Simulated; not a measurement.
Structure from Materials Project entry mp-1065 (possibly hypothetical), not relaxed further.

An input for LaSb: DFT, PBE, all-electron LAPW, scalar-relativistic.

Command: `dft run input.yaml --threads 1 --pin off --max-ram 2048MiB --backend cpu --events-out ev --progress --plain --runs-dir out` The run took about 19 s on 1 thread of a shared machine.

```yaml
crystal:
  lattice:
    - [0.0, 3.2811892911, 3.2811892911]
    - [3.2811892911, 0.0, 3.2811892911]
    - [3.2811892911, 3.2811892911, 0.0]
  atoms:
    - { symbol: La, position: [0.0, 0.0, 0.0] }
    - { symbol: Sb, position: [0.5, 0.5, 0.5] }
kpoints:
  mp_grid: { grid: [9, 9, 9] }
  band_path:
    path:
      - [0.0, 0.0, 0.0]
      - [0.5, 0.0, 0.5]
      - [0.625, 0.25, 0.625]
      - [0.375, 0.375, 0.75]
      - [0.0, 0.0, 0.0]
      - [0.5, 0.5, 0.5]
      - [0.5, 0.25, 0.75]
      - [0.5, 0.0, 0.5]
    npoints: 5
scf:
  occupations: { method: fermi_dirac, width: 0.05 }
hamiltonian:
  xc: pbe
  pseudopotentials: { kind: all_electron, lapw: { basis_error: 0.00025 } }
output:
  forces: true
  stress: true
  eigenvalues: true
```

The results part of the log:

```
SCF 1 converged in 7 iterations: F = -407478.947895 eV  dr2 = 5.36e-9
NSCF: frozen V_eff on 36 k-points
SCF converged after 7 iterations
Free energy (F): -407478.947895 eV
Harris-Foulkes:  -407478.947895 eV  (|F-HF|=1.13e-8)
Internal energy: -407478.945981 eV  (E = F + TS)
E sigma→0 (E₀):  -407478.946938 eV
Entropy (-TS):   -0.001914 eV (-0.957 meV/atom)
Fermi energy:    11.952690 eV
--- Per-component energies (eV) ---
  E_band       = -3351.016781
  E_kinetic    = 432701.316527
  E_xc         = -10194.534307
  E_electrostatic = -829985.728201  (all electrons and nuclei)
  E_smearing   = -0.001914  (= −TS)
  E_closure    = 0.000000  (closes the sum)
  E_atoms      = -407467.420902  (free atoms, spherical and without spin; not in F)
  Σ components = -407478.947895   (vs F -407478.947895, Δ=0.00e0)
  Basis errors (estimates in eV, not in F): energy 1.1e-4 per atom: plane waves 9.9e-5 (5.1e-5 summed), levels above the bands 1.8e-19, relativity 8.8e-9, radial functions 1.1e-5, core shells 9.7e-11; eigenvalues (radial functions only) 2.5e-7; not estimated: angular momenta, meshes, grids; target (lapw.basis_error) 2.5e-4; muffin-tin radii Sb 1.675 Å, La 1.606 Å
--- Forces (eV/Å), atoms counted from 1 ---
  atom   1  La    -0.00000000     0.00000000    -0.00000000
  atom   2  Sb     0.00000000     0.00000000    -0.00000000
  max |Σ_I F_I| component: 6.59e-31 eV/Å
--- Stress (GPa, compression-positive) ---
       -0.288751      -0.000000       0.000000
       -0.000000      -0.288751      -0.000000
        0.000000      -0.000000      -0.288751
  P = ⅓ Tr σ = -0.2888 GPa (-2.888 kbar)
--- Band table (eV; the first three rows and the last of 35) ---
  k-point 0: bands = ["-247.5269", "-181.1099", "-181.1099", "-181.1099", "-130.8784", "-85.1087", "-85.1087", "-85.1087", "-85.0862", "-85.0862", "-83.8457", "-83.8457", "-83.8457", "-20.6682", "-15.6814", "-15.6814", "-15.6560", "-15.6560", "-15.6560", "-4.2788", "-4.2788", "-4.2788", "3.1005", "12.1383", "12.1383", "12.1383", "13.2461", "13.2461", "13.2461", "13.8051", "13.8895", "13.8895"]
  k-point 1: bands = ["-247.5269", "-181.1099", "-181.1099", "-181.1099", "-130.8784", "-85.1087", "-85.1087", "-85.1087", "-85.0862", "-85.0862", "-83.8457", "-83.8457", "-83.8457", "-20.6664", "-15.6815", "-15.6815", "-15.6559", "-15.6558", "-15.6558", "-4.3153", "-4.2795", "-4.2795", "3.2223", "11.5117", "11.7601", "11.7601", "13.2750", "13.3770", "13.3770", "13.9153", "13.9781", "13.9781"]
  k-point 2: bands = ["-247.5269", "-181.1099", "-181.1099", "-181.1099", "-130.8784", "-85.1087", "-85.1087", "-85.1087", "-85.0862", "-85.0862", "-83.8457", "-83.8457", "-83.8457", "-20.6619", "-15.6820", "-15.6820", "-15.6558", "-15.6554", "-15.6554", "-4.4049", "-4.2811", "-4.2811", "3.5471", "10.4286", "11.1443", "11.1443", "13.3261", "13.6375", "13.6375", "14.0336", "14.0336", "14.0390"]
  k-point 34: bands = ["-247.5269", "-181.1099", "-181.1099", "-181.1099", "-130.8784", "-85.1087", "-85.1087", "-85.1087", "-85.0862", "-85.0862", "-83.8457", "-83.8457", "-83.8457", "-20.6507", "-15.6818", "-15.6767", "-15.6554", "-15.6548", "-15.6535", "-4.4503", "-4.4139", "-4.3596", "3.9280", "10.1023", "10.6040", "10.6465", "13.4730", "13.7223", "13.9908", "13.9927", "14.0496", "14.1026"]
```
